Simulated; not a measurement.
## BaSi: computed properties

All numbers below come from DFT PBE, scalar-relativistic, plane waves, PAW.

Settings: cutoff 420 eV, Γ-centred mesh 10×10×10 on the computed 4-atom cell, Gaussian smearing of 0.10 eV; no spin polarisation.

The structure is relaxed at this level of theory with its symmetry kept. Whether it is the stable form of this composition wasn't checked.

It takes space group Cmcm (No. 63, orthorhombic). The conventional cell has a = 5.029 Å, b = 12.110 Å, c = 4.144 Å, α = 90.00°, β = 90.00°, γ = 90.00°. Ba (site symmetry m2m) is surrounded by 7 Si at 3.41 to 3.67 Å. Si (site symmetry m2m) has 2 Si at 2.50 Å as nearest neighbours.

```
Volume per atom                                                   : 31.54 Å³
Formation energy from the elements' standard states (uncorrected) : -0.449 eV/atom
Kohn–Sham band gap                                                : none (metal)
Density of states at the Fermi level                              : 1.37 states/eV per cell
Bulk modulus                                                      : 31 GPa
Its pressure derivative                                           : 5.1
Bader charges (e)                                                 : Ba (2 in the cell) 1.03, Si (2 in the cell) -1.03
```

Spin-orbit coupling is left out, which matters for the bands of heavy elements.

Cost: 9 runs of about 16 core-minutes in all, on Arm Neoverse V2 (shared hosts).